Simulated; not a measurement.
In on a P site in InP

Method: DFT PBE, scalar-relativistic, plane waves, PAW. Run with 420 eV cutoff, 2×2×2 k-mesh, shifted by half a step, Gaussian smearing of 0.01 eV, collinear spin in charge -1 alone.

Host crystal, relaxed:

```
In P
1.0
     4.20628    0.00000    0.00000
    -2.10314    3.64274    0.00000
     0.00000    0.00000    6.90505
In P
2 2
Direct
  0.66667 0.33333 0.50017
  0.33333 0.66667 0.00017
  0.66667 0.33333 0.87483
  0.33333 0.66667 0.37483
```

Supercell of 36 atoms, rows in host cell vectors: -1 -2 1; 2 1 1; -1 1 1. Atoms relax at the host's cell from a start displaced at random by 0.05 Å near the defect, so other minima may exist. The cell is small, so energies carry finite-size errors of tenths of an eV. The host's Kohn–Sham gap is 0.50 eV.

Starting moments were lost in some runs.

Defect: In on a P site, charge -2.

Command:

```bash
dft run input.yaml --threads 4 --pin off --max-ram 10240MiB --backend cpu --events-out ev --progress --plain --runs-dir out
```

The input:

```yaml
crystal:
  lattice:
    - [0.0, -7.2854831037, 6.905050051]
    - [6.3094134466, 3.6427415518, 6.905050051]
    - [-6.3094134466, 3.6427415518, 6.905050051]
  atoms:
    - { symbol: In, position: [0.7166874362, 0.3813012524, 0.3819324891] }
    - { symbol: In, position: [0.3941111834, 0.3869286813, 0.7217067128] }
    - { symbol: In, position: [0.7197139038, 0.722435308, 0.0605134911] }
    - { symbol: In, position: [0.0553843596, 0.3869236103, 0.0604313851] }
    - { symbol: In, position: [0.3939767759, 0.7224513178, 0.3863010961] }
    - { symbol: In, position: [0.719693999, 0.0612899585, 0.7216554455] }
    - { symbol: In, position: [0.0560739784, 0.7233203471, 0.7228566559] }
    - { symbol: In, position: [0.3875651488, 0.0547623167, 0.0539768596] }
    - { symbol: In, position: [0.0551676166, 0.0610833227, 0.386357045] }
    - { symbol: In, position: [0.4395791968, 0.1069592259, 0.4432245032] }
    - { symbol: In, position: [0.1099019083, 0.1124822105, 0.7766266556] }
    - { symbol: In, position: [0.4394427333, 0.4443998787, 0.1059106504] }
    - { symbol: In, position: [0.7768804321, 0.1068020289, 0.106244559] }
    - { symbol: In, position: [0.1226805808, 0.4487466728, 0.4463936384] }
    - { symbol: In, position: [0.445210827, 0.7771160499, 0.7766749491] }
    - { symbol: In, position: [0.7831723408, 0.4483653718, 0.7885134259] }
    - { symbol: In, position: [0.1099403906, 0.7771368278, 0.1120944316] }
    - { symbol: In, position: [0.7802858399, 0.7914221425, 0.4480478731] }
    - { symbol: In, position: [0.8428952231, 0.5156914685, 0.5113550248] }
    - { symbol: P, position: [0.5152360048, 0.513145599, 0.8469311158] }
    - { symbol: P, position: [0.8458767329, 0.8477811316, 0.1816179652] }
    - { symbol: P, position: [0.180510511, 0.5131361796, 0.1815820601] }
    - { symbol: P, position: [0.5148045687, 0.8479390695, 0.5125836112] }
    - { symbol: P, position: [0.8458895293, 0.1821428524, 0.8471981896] }
    - { symbol: P, position: [0.1813246174, 0.8486122074, 0.84819277] }
    - { symbol: P, position: [0.512355272, 0.1798243857, 0.1787829193] }
    - { symbol: P, position: [0.1805466862, 0.1820594397, 0.5125703672] }
    - { symbol: P, position: [0.563013485, 0.2302757433, 0.5660253628] }
    - { symbol: P, position: [0.2353952508, 0.2377230852, 0.9017042845] }
    - { symbol: P, position: [0.5629890614, 0.5668614145, 0.2295385162] }
    - { symbol: P, position: [0.8997171821, 0.230238108, 0.2295037442] }
    - { symbol: P, position: [0.2451853573, 0.5733846644, 0.5727654037] }
    - { symbol: P, position: [0.5705618989, 0.9025516123, 0.9017600166] }
    - { symbol: P, position: [0.9060385323, 0.5732355963, 0.911728706] }
    - { symbol: P, position: [0.2353652555, 0.9025815899, 0.2370726325] }
    - { symbol: P, position: [0.905980387, 0.912199779, 0.5726516664] }
  host:
    lattice:
      - [4.2062756311, 0.0, 0.0]
      - [-2.1031378155, 3.6427415518, 0.0]
      - [0.0, 0.0, 6.905050051]
    atoms:
      - { symbol: In, position: [0.6666666667, 0.3333333333, 0.5001684391] }
      - { symbol: In, position: [0.3333333333, 0.6666666667, 0.0001684391] }
      - { symbol: P, position: [0.6666666667, 0.3333333333, 0.8748325609] }
      - { symbol: P, position: [0.3333333333, 0.6666666667, 0.3748325609] }
total_charge: -2
basis:
  ecutwfc: 420
  xc_grid: 2
kpoints:
  mp_grid: { grid: [2, 2, 2], shift: [0.5, 0.5, 0.5] }
hamiltonian:
  xc: pbe
scf:
  occupations: { method: gaussian, width: 0.01 }
output:
  forces: true
  stress: false
  eigenvalues: true
  charged_corrections:
    defect_position: [0.84716641, 0.51383308, 0.51383308]
    epsilon: [[13.8954, 0.0, 0.0], [0.0, 13.8954, 0.0], [0.0, 0.0, 14.9064]]
  write_density: true
  write_potential: true
  elf: true
  volumetric_format: npy
relax:
  adjacent_minimum: "off"
  f_tol: 0.025
  max_steps: 45
```

From the output:

```
Warning: RAYON_NUM_THREADS=4 ignored (pool sized by the plan → 4); use --threads N
Crystal: 36 atoms, lattice volume = 952.216 Å³
Basis set: ecut = 420 eV, 18581 PW (Γ), exchange–correlation on 144×144×144 points (8 copies of the dense FFT grid, shifted against one another)
Bands: 203, of which v1, the nominal top of the filled ones, is band 167 counted from 1 (166 counted from 0)
Symmetry: 1 space group operations
Space group: P1 (ITA 1), of the structure as read, at distance tolerance 9.8e-5 Å
k-points: 4 of 8 (time reversal used)
relax step   1: F+E_penalty+E_count = -119197.01750585 eV  Δ(F+E_penalty+E_count) = +0.000e0 eV  max|allowed force component| = 5.254e-1 eV/Å  Δτ_max = 0.0000 Å
relax step   2: F+E_penalty+E_count = -119196.96327324 eV  Δ(F+E_penalty+E_count) = +5.423e-2 eV  max|allowed force component| = 1.196e0 eV/Å  Δτ_max = 0.1231 Å
relax step   3: F+E_penalty+E_count = -119197.07837899 eV  Δ(F+E_penalty+E_count) = -6.087e-2 eV  max|allowed force component| = 2.991e-2 eV/Å  Δτ_max = 0.0546 Å
relax step   4: F+E_penalty+E_count = -119197.07856962 eV  Δ(F+E_penalty+E_count) = -1.906e-4 eV  max|allowed force component| = 3.361e-3 eV/Å  Δτ_max = 0.0083 Å
SCF converged after 4 iterations
Free energy (F): -119197.078570 eV
E sigma→0 (E₀):  -119197.078570 eV
Fermi energy:    7.599251 eV
```

The relaxation gained 0.06 eV in 4 steps. The run took 120 s on 4 threads of Intel(R) Xeon(R) Platinum 8259CL CPU @ 2.50GHz (Skylake/Cascade Lake), on a shared host, peak memory 3.6 GiB.